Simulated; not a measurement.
YB2 single point

The input, for the program (plane waves, PAW):

```yaml
crystal:
  lattice:
    - [3.29669305, 0.0, 0.0]
    - [-1.64834652, 2.85501634, 0.0]
    - [0.0, 0.0, 3.84280177]
  atoms:
    - { symbol: "Y", position: [0.0, 0.0, 0.0] }
    - { symbol: B, position: [0.3333, 0.6667, 0.5] }
    - { symbol: B, position: [0.6666, 0.3333, 0.5] }
  symmetry: { tolerance: 0.0003 }
kpoints:
  mp_grid: { grid: [12, 12, 9], shift: [0, 0, 0] }
  band_path:
    path:
      - [0.0, 0.0, 0.0]
      - [0.50000024, -3.1e-07, 0.0]
      - [0.33333349, 0.33333286, 0.0]
      - [0.0, 0.0, 0.0]
      - [0.0, 0.0, 0.5]
      - [0.50000024, -3.1e-07, 0.5]
      - [0.33333349, 0.33333286, 0.5]
      - [0.0, 0.0, 0.5]
      - [0.50000024, -3.1e-07, 0.5]
      - [0.50000024, -3.1e-07, 0.0]
      - [0.33333349, 0.33333286, 0.5]
    npoints: 6
magnetization:
  spin_polarized: false
scf:
  occupations: { method: fermi_dirac }
  lower_state_search: "off"
  max_iter: 200
hamiltonian:
  pseudopotentials: { kind: paw }
  xc: pbe
basis:
  ecutwfc: 420
  fft_grid_basis: typed
output:
  forces: true
  stress: true
  eigenvalues: true
  bader: true
  populations: true
  elf: true
  write_potential: true
  volumetric_format: npy
  dos:
    e_range: [-12, 8]
    de: 0.05
    projected: { site_lists: { B: [B], "Y": ["Y"] } }
checkpoint:
  read: saved_state
```

The run starts from an earlier solution of this cell. 

Excerpt of what it printed:

```
Warning: the atoms were moved onto the symmetric positions of the space group found under crystal.symmetry.tolerance 3.0e-4 (fractional; no operation is sought that the atoms, as they stand in a round, miss by more than twice it, and no atom is moved by as much as it), and the run uses the moved positions.
Pseudopotentials: kind: paw
Pseudopotential: Y, paw, valence charge 11, recommended cutoff 420 eV (normal), Y.paw
Pseudopotential: B, paw, valence charge 3, recommended cutoff 420 eV (normal), B.paw
Functional definition: PBE
  exchange = pbe_x(kappa = kappa, mu = beta*pi^2/3)
  correlation = pbe_c(beta = beta)
Crystal: 3 atoms, lattice volume = 36.169 Å³
Basis set: ecut = 420 eV, 709 PW (Γ), exchange–correlation on 48×48×54 points (8 copies of the dense FFT grid, shifted against one another)
Bands: 13, of which v1, the nominal top of the filled ones, is band 9 counted from 1 (8 counted from 0)
Symmetry: 24 space group operations
Space group: P6/mmm (ITA 191), of the structure as read, at distance tolerance 9.9e-4 Å
k-points: 95 of 1296
Initial density: read from a saved state, or passed on in memory by an earlier SCF of this step, an earlier step, the calling program or the single point that the run made first
Functional: x = pbe(κ = 0.804, μ = 0.2195), c = pbe(β = 0.0667)
SCF iter   1: F=—  Δρ=1.02e-3  dr2=7.15e-4
SCF iter   2: F=—  Δρ=4.95e-4  dr2=1.60e-4
SCF iter   3: F=—  Δρ=2.01e-4  dr2=6.42e-6
SCF iter   4: F=—  Δρ=2.77e-5  dr2=9.57e-8
SCF iter   5: F=-4162.2485 eV  Δρ=2.77e-6  dr2=1.85e-9
Free energy (F): -4162.2485 eV
Harris-Foulkes:  -4162.2485 eV  (|F-HF|=1.23e-10)
Internal energy: -4162.2173 eV  (E = F + TS)
E sigma→0 (E₀):  -4162.2329 eV
Entropy (-TS):   -0.0312 eV (-10.407 meV/atom)
Fermi energy:    12.0433 eV
--- Per-component energies (eV) ---
  E_band       = -39.0853
  E_kinetic    = 403.7856
  E_local      = -488.1424  (includes V_loc(G=0)·N_el)
  E_nonlocal   = 72.1314
  E_hartree    = 154.7377
  E_xc         = -239.2668
  E_vxc        = -277.7139  (∫ρ·V_xc dr)
  E_paw        = -2982.5250  (= ΣΔE_a)
  E_vpaw       = -58.6221  (= ΣTr[D̂ρ^β])
  E_aug_tail   =  0.0000  (compensation charges beyond the density's cutoff)
  E_ewald      = -1082.9378
  E_smearing   = -0.0312  (= −TS)
--- Stress (GPa, compression-positive) ---
        0.1070       0.0000       0.0000
        0.0000       0.1070       0.0000
        0.0000       0.0000       1.5017
  P = ⅓ Tr σ = 0.5719 GPa (5.719 kbar)
--- Bader charges: 3 sites ---
  site symbol  charge [e]  shift [e]
     0      Y      1.5562     0.0000
     1      B     -0.7781     0.0000
     2      B     -0.7781     0.0000
```

Absolute energies hang on the potentials; compare differences alone.

Origin: a database entry at a rescaled volume.

The run behind this (3 atoms in its input) took 30 s on one thread (processor not recorded). The program was a development build.
